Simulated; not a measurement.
## Compressing Al3Ni2: a fit and a missing row

Al3Ni2, P-3m1, a = 4.043 Å, c = 4.905 Å. The program: PBE, PAW, 420 eV, Γ-centred 12×12×8 mesh on 5 atoms, Gaussian smearing 0.10 eV; no spin polarisation. Shape and atoms are relaxed at each volume; pressure is positive in compression.

```tsv
V (Å³/atom)	P (GPa)
12.220	?
12.636	15.30
13.053	9.37
13.470	4.32
13.886	0.02
14.303	-3.65
14.719	-6.76
15.275	-10.21
```

Take V0 = 13.886 Å³/atom, count pressures from its P0 = 0.02 GPa, fit the third-order Birch–Murnaghan form to the other rows, and predict the missing pressure.

With the Eulerian strain f = ½[(V0/V)^(2/3) − 1] and y = (P − P0)/[3f(1 + 2f)^(5/2)], the form is the line y = B0 + 1.5 B0 (B0′ − 4) f. Rows (f, y): 0.03245, 134.1; 0.02105, 133.6; 0.01024, 133.1; -0.00977, 131.5; -0.01905, 130.7; -0.03079, 129.8. Means f = 0.0006883, y = 132.13; Σ(Δf)² = 0.003004, ΣΔfΔy = 0.2099; the slope is their ratio. y = 132.1 + 69.87 f GPa, so B0 = 132.1 GPa and B0′ = 4 + 2 × (69.87)/(3 × 132.1) = 4.35. At V = 12.220, f = 0.04447, y = 135.21 and P = 22.34 GPa. The run gave 22.27 GPa, so the fit is 0.07 GPa too high, a small miss on the scale of the series.

Wall time of the runs with 5 atoms in the input, where recorded: PBE fixed-volume relaxation (7 runs), 51 to 65 s each; PBE cell relaxation, 69 s. They ran on one thread of Arm Neoverse V1. Each time covers all that its run computed. The hosts were shared, so the times are rough. The program was a development build.
